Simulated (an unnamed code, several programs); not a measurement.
A 7-atom cell of CdGa2Te4 started from a crystallographic database, relaxed with r2SCAN in the unnamed code (plane waves, PAW): space group I-4 (No. 82), tetragonal; conventional cell a = 6.220 Å, c = 11.877 Å, 32.82 Å³ an atom. Cd has 4 Te at 2.84 Å; Ga has 4 Te at 2.65 Å; Ga has 4 Te at 2.64 Å; Te has 2 Ga at 2.64–2.65 Å and 1 Cd at 2.84 Å. The cell was then scaled with its shape and fractional coordinates held, which makes it stiffer than a relaxed compression. Calculated for a static, non-magnetic cell.

```csv
V (Å³/atom),E (meV/atom)
30.853,18.33
31.838,4.31
32.823,0.00
34.792,14.73
```

Q: Pass a cubic E = c₀ + c₁u + c₂u² + c₃u³, with u = V − 32.577 Å³, through these points.

A: c₀ = 0.25, c₁ = -2.077, c₂ = 4.447, c₃ = -0.2514 (meV and Å³).

Q: Where is the minimum, and what bulk modulus follows?

A: dE/du = 0 at u = +0.238, so V₀ = 32.82 Å³. B = V₀ d²E/dV² = 32.82 × (2c₂ + 6c₃u) = 32.82 × 8.534 = 280 meV/Å³, and 1 meV/Å³ is 0.16022 GPa: 45 GPa. A third-order Birch-Murnaghan fit to all five points gives 32.82 Å³ and 44 GPa.

Q: Predict the energy and the pressure at the withheld volume, 33.807 Å³.

A: With u = +1.230: E ≈ 3.96 meV and P = −dE/dV ≈ -1.24 GPa. The run gives 3.90 meV and, from its stress, -1.23 GPa.

Cost: 5 of the runs behind this (r2SCAN single point; inputs of 7 atoms) needed 42 to 47 s of wall time each (median 46 s), on 2 threads of Intel Xeon Platinum 8259CL (Skylake/Cascade Lake). The hosts were shared, so the times are rough. The unnamed code was a development build.
